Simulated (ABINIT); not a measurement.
# Au (Fm-3m) in ABINIT: further runs

The runs below take Au through equation of state, band structure, with rPW86PBE, LDA-VWN, HCTH407, OLYP, LDA.

All numbers are computed with ABINIT 10.8.3 (patched build); they aren't measurements. Logs are shortened: lines on timing, memory, paths and dates and some standing lists are left out, and cuts for length are marked. The log counts tension as positive stress, the text compression.

**The experiment to reproduce.**

From “Exploring toroidal anvil profiles for larger sample volumes above 4 Mbar”, 2024, pmc:11102561, for a bulk crystal of Au: bulk modulus 167 GPa.

How close the calculation comes is told below.

**1. Starting point**

Symmetry: Fm-3m, No. 225, cubic system. Conventional cell: a = 4.070 Å, b = 4.070 Å, c = 4.070 Å, α = 90.00°, β = 90.00°, γ = 90.00°. Au (site symmetry m-3m) is surrounded by 12 Au at 2.88 Å.

**2. Equation of state, rPW86PBE**

run.abi reads:

```
# Datasets: one volume each
ndtset 7
getwfk -1
scalecart1 3*0.9795861087
scalecart2 3*0.9864848297
scalecart3 3*0.9932883884
scalecart4 3*1.0000000000
scalecart5 3*1.0066227096
scalecart6 3*1.0131594038
scalecart7 3*1.0196128224

# Pseudopotentials
pp_dirpath "./"
pseudos "Au.GGA_PBE-JTH.xml"

# Structure
acell 3*1.0
rprim
     0.0000000000     3.8455926636     3.8455926636
     3.8455926636     0.0000000000     3.8455926636
     3.8455926636     3.8455926636     0.0000000000
ntypat 1
znucl 79
natom 1
typat 1
xred
     0.0000000000     0.0000000000     0.0000000000

# Plane-wave basis
ecut 25.0
pawecutdg 47.0

# k points
kptopt 1
ngkpt 11 11 11
nshiftk 1
shiftk 0.0 0.0 0.0

# Exchange and correlation
ixc -144130

# Bands and occupations
nband 10
occopt 3
tsmear 0.05 eV

# SCF cycle
nstep 100
tolvrs 1.0e-9

# Output
iomode 3
prtwf 1
prtden 0
prteig 0
prtebands 0
```

Potentials or basis: JTH PAW PBE v2.0.

The run is started by

```sh
$ abinit run.abi > log 2>&1
```

run.abo:

```text
.Version 10.8.3 of ABINIT
 DATASET    1 : space group Fm -3 m (#225); Bravais cF (face-center cubic)
================================================================================
 Values of the parameters that define the memory need for DATASET  1.
     intxc =       0    ionmov =       0      iscf =      17    lmnmax =      18
     lnmax =       6     mgfft =      24  mpssoang =       3    mqgrid =    3001
     natom =       1  nloc_mem =       2    nspden =       1   nspinor =       1
    nsppol =       1      nsym =      48    n1xccc =       1    ntypat =       1
    occopt =       3   xclevel =       2
       mpw =         649          nfft =       13824          nkpt =          56
 PAW method is used; the additional fine FFT grid is defined by:
   mgfftf=        36    nfftf =     46656
================================================================================
================================================================================
[... 71 lines left out ...]
 DATASET    7 : space group Fm -3 m (#225); Bravais cF (face-center cubic)
================================================================================
 Values of the parameters that define the memory need for DATASET  7.
     intxc =       0    ionmov =       0      iscf =      17    lmnmax =      18
     lnmax =       6     mgfft =      27  mpssoang =       3    mqgrid =    3001
     natom =       1  nloc_mem =       2    nspden =       1   nspinor =       1
    nsppol =       1      nsym =      48    n1xccc =       1    ntypat =       1
    occopt =       3   xclevel =       2
       mpw =         736          nfft =       19683          nkpt =          56
 PAW method is used; the additional fine FFT grid is defined by:
   mgfftf=        36    nfftf =     46656
================================================================================
================================================================================

--------------------------------------------------------------------------------
------------- Echo of variables that govern the present computation ------------
--------------------------------------------------------------------------------
 -outvars: echo values of preprocessed input variables --------
            acell      1.0000000000E+00  1.0000000000E+00  1.0000000000E+00 Bohr
              amu      1.96966540E+02
             ecut      2.50000000E+01 Hartree
           getwfk          -1
                       outvar_i_n : Printing only first  50 k-points.
              ixc     -144130
           jdtset        1    2    3    4    5    6    7
                       outvar_i_n : Printing only first  50 k-points.
         kptrlatt       11    0    0      0   11    0      0    0   11
          kptrlen1     5.86021543E+01
          kptrlen2     5.90148591E+01
          kptrlen3     5.94218710E+01
          kptrlen4     5.98233823E+01
          kptrlen5     6.02195752E+01
          kptrlen6     6.06106223E+01
          kptrlen7     6.09966877E+01
            natom           1
            nband          10
           ndtset           7
            ngfft1         24      24      24
            ngfft2         27      27      27
            ngfft3         27      27      27
            ngfft4         27      27      27
            ngfft5         27      27      27
            ngfft6         27      27      27
            ngfft7         27      27      27
          ngfftdg          36      36      36
             nkpt          56
            nstep         100
             nsym          48
           ntypat           1
                       prtocc : prtvol=0, do not print more k-points.
           occopt           3
        pawecutdg      4.70000000E+01 Hartree
         pawxcdev           0
           prtden           0
        prtebands           0
           prteig           0
            rprim1     0.0000000000E+00  3.7670891530E+00  3.7670891530E+00
                       3.7670891530E+00  0.0000000000E+00  3.7670891530E+00
                       3.7670891530E+00  3.7670891530E+00  0.0000000000E+00
            rprim2     0.0000000000E+00  3.7936188238E+00  3.7936188238E+00
                       3.7936188238E+00  0.0000000000E+00  3.7936188238E+00
                       3.7936188238E+00  3.7936188238E+00  0.0000000000E+00
            rprim3     0.0000000000E+00  3.8197825393E+00  3.8197825393E+00
                       3.8197825393E+00  0.0000000000E+00  3.8197825393E+00
                       3.8197825393E+00  3.8197825393E+00  0.0000000000E+00
            rprim4     0.0000000000E+00  3.8455926636E+00  3.8455926636E+00
                       3.8455926636E+00  0.0000000000E+00  3.8455926636E+00
                       3.8455926636E+00  3.8455926636E+00  0.0000000000E+00
            rprim5     0.0000000000E+00  3.8710609071E+00  3.8710609071E+00
                       3.8710609071E+00  0.0000000000E+00  3.8710609071E+00
                       3.8710609071E+00  3.8710609071E+00  0.0000000000E+00
            rprim6     0.0000000000E+00  3.8961983703E+00  3.8961983703E+00
                       3.8961983703E+00  0.0000000000E+00  3.8961983703E+00
                       3.8961983703E+00  3.8961983703E+00  0.0000000000E+00
            rprim7     0.0000000000E+00  3.9210155895E+00  3.9210155895E+00
                       3.9210155895E+00  0.0000000000E+00  3.9210155895E+00
                       3.9210155895E+00  3.9210155895E+00  0.0000000000E+00
          spgroup         225
           tolvrs      1.00000000E-09
           tsmear      1.83746611E-03 Hartree
            typat      1
           useylm           1
                       outvars : Printing only first  50 k-points.
            znucl       79.00000

================================================================================

 chkinp: Checking input parameters for consistency, jdtset=   1.

 chkinp: Checking input parameters for consistency, jdtset=   2.

 chkinp: Checking input parameters for consistency, jdtset=   3.

 chkinp: Checking input parameters for consistency, jdtset=   4.
[... 27 lines left out ...]
 getcut: wavevector=  0.0000  0.0000  0.0000  ngfft=  24  24  24
         ecut(hartree)=     25.000   => boxcut(ratio)=   2.00150

 Fine grid specifications (used for densities):

 getcut: wavevector=  0.0000  0.0000  0.0000  ngfft=  36  36  36
         ecut(hartree)=     47.000   => boxcut(ratio)=   2.18961

--- Pseudopotential description ------------------------------------------------
- pspini: atom type   1  psp file is ./Au.GGA_PBE-JTH.xml
 Pseudopotential format is: paw10
 basis_size (lnmax)=  6 (lmn_size= 18), orbitals=   0   0   1   1   2   2
 Spheres core radius: rc_sph= 2.50869560
 Shapefunction is SIN type: shapef(r)=[sin(pi*r/rshp)/(pi*r/rshp)]**2
 Radius for shape functions =  2.26305713
 Compensation charge density is not taken into account in XC energy/potential

   3.87212569E+02                                ecore*ucvol(ha*bohr**3)
--------------------------------------------------------------------------------

[... 7 lines left out ...]

     iter   Etot(hartree)      deltaE(h)  residm     nres2
 ETOT  1  -33.882913058168    -3.388E+01 7.722E-01 1.949E+01
 ETOT  2  -34.151439452831    -2.685E-01 9.327E-02 2.189E+01
 ETOT  3  -34.090425274443     6.101E-02 1.444E-02 4.779E+00
 ETOT  4  -34.083973638420     6.452E-03 5.210E-03 6.571E-02
 ETOT  5  -34.086519019367    -2.545E-03 2.516E-03 6.687E-02
 ETOT  6  -34.086478557333     4.046E-05 1.356E-03 6.078E-02
 ETOT  7  -34.086362431615     1.161E-04 1.407E-03 1.645E-02
 ETOT  8  -34.086331621200     3.081E-05 1.134E-03 1.031E-02
 ETOT  9  -34.086334584787    -2.964E-06 8.231E-04 5.095E-03
 ETOT 10  -34.086334872332    -2.875E-07 7.706E-04 2.331E-03
 ETOT 11  -34.086333398896     1.473E-06 5.732E-04 9.358E-04
[... 1175 lines left out ...]
 Cartesian components of stress tensor (hartree/bohr^3)
  sigma(1 1)= -3.82940409E-04  sigma(3 2)=  0.00000000E+00
  sigma(2 2)= -3.82940409E-04  sigma(3 1)=  0.00000000E+00
  sigma(3 3)= -3.82940409E-04  sigma(2 1)=  0.00000000E+00

-Cartesian components of stress tensor (GPa)         [Pressure=  1.1266E+01 GPa]
- sigma(1 1)= -1.12664958E+01  sigma(3 2)=  0.00000000E+00
- sigma(2 2)= -1.12664958E+01  sigma(3 1)=  0.00000000E+00
- sigma(3 3)= -1.12664958E+01  sigma(2 1)=  0.00000000E+00

== END DATASET(S) ==============================================================
================================================================================

 -outvars: echo values of variables after computation  --------
            acell      1.0000000000E+00  1.0000000000E+00  1.0000000000E+00 Bohr
           etotal1    -3.4086332524E+01
           etotal2    -3.4089164110E+01
           etotal3    -3.4091537800E+01
           etotal4    -3.4093505356E+01
           etotal5    -3.4095112786E+01
           etotal6    -3.4096401052E+01
           etotal7    -3.4097404694E+01
            fcart1    -0.0000000000E+00 -0.0000000000E+00 -0.0000000000E+00
            fcart2    -0.0000000000E+00 -0.0000000000E+00 -0.0000000000E+00
            fcart3    -0.0000000000E+00 -0.0000000000E+00 -0.0000000000E+00
            fcart4    -0.0000000000E+00 -0.0000000000E+00 -0.0000000000E+00
            fcart5    -0.0000000000E+00 -0.0000000000E+00 -0.0000000000E+00
            fcart6    -0.0000000000E+00 -0.0000000000E+00 -0.0000000000E+00
            fcart7    -0.0000000000E+00 -0.0000000000E+00 -0.0000000000E+00
            rprim1     0.0000000000E+00  3.7670891530E+00  3.7670891530E+00
                       3.7670891530E+00  0.0000000000E+00  3.7670891530E+00
                       3.7670891530E+00  3.7670891530E+00  0.0000000000E+00
            rprim2     0.0000000000E+00  3.7936188238E+00  3.7936188238E+00
                       3.7936188238E+00  0.0000000000E+00  3.7936188238E+00
                       3.7936188238E+00  3.7936188238E+00  0.0000000000E+00
            rprim3     0.0000000000E+00  3.8197825393E+00  3.8197825393E+00
                       3.8197825393E+00  0.0000000000E+00  3.8197825393E+00
[... 9 lines left out ...]
                       3.8961983703E+00  3.8961983703E+00  0.0000000000E+00
            rprim7     0.0000000000E+00  3.9210155895E+00  3.9210155895E+00
                       3.9210155895E+00  0.0000000000E+00  3.9210155895E+00
                       3.9210155895E+00  3.9210155895E+00  0.0000000000E+00
           strten1    -1.3516095762E-03 -1.3516095762E-03 -1.3516095762E-03
                       0.0000000000E+00  0.0000000000E+00  0.0000000000E+00
           strten2    -1.1392757067E-03 -1.1392757067E-03 -1.1392757067E-03
                       0.0000000000E+00  0.0000000000E+00  0.0000000000E+00
           strten3    -9.4967507330E-04 -9.4967507330E-04 -9.4967507330E-04
                       0.0000000000E+00  0.0000000000E+00  0.0000000000E+00
           strten4    -7.8171503198E-04 -7.8171503198E-04 -7.8171503198E-04
                       0.0000000000E+00  0.0000000000E+00  0.0000000000E+00
           strten5    -6.3311073459E-04 -6.3311073459E-04 -6.3311073459E-04
                       0.0000000000E+00  0.0000000000E+00  0.0000000000E+00
           strten6    -5.0067957279E-04 -5.0067957279E-04 -5.0067957279E-04
                       0.0000000000E+00  0.0000000000E+00  0.0000000000E+00
           strten7    -3.8294040855E-04 -3.8294040855E-04 -3.8294040855E-04
                       0.0000000000E+00  0.0000000000E+00  0.0000000000E+00
 Calculation completed.
```

It took 2.3 min on 1 thread of Arm Neoverse V1, shared host; peak memory 0.14 GiB.

What came out:

```yaml
Equilibrium_volume: "19.37 Å³/atom (rough: see the caveat)"
Bulk_modulus: 110 GPa (rough)
```

Energy against volume, from the lowest point:
```
volume (Å³/atom)  energy (meV/atom)
          15.843             301.29
          16.181             224.24
          16.518             159.65
          16.855             106.11
          17.192              62.37
          17.529              27.31
          17.866               0.00
```

Caveat: pressures at fixed basis lie under the slope of the energies; the minimum lies near or beyond the end of the volumes run; the PAW data sets were made with another functional, which shifts forces and pressure a little. Spin-orbit coupling is left out, which matters for the levels of Au.

[end of part 1 of 2]
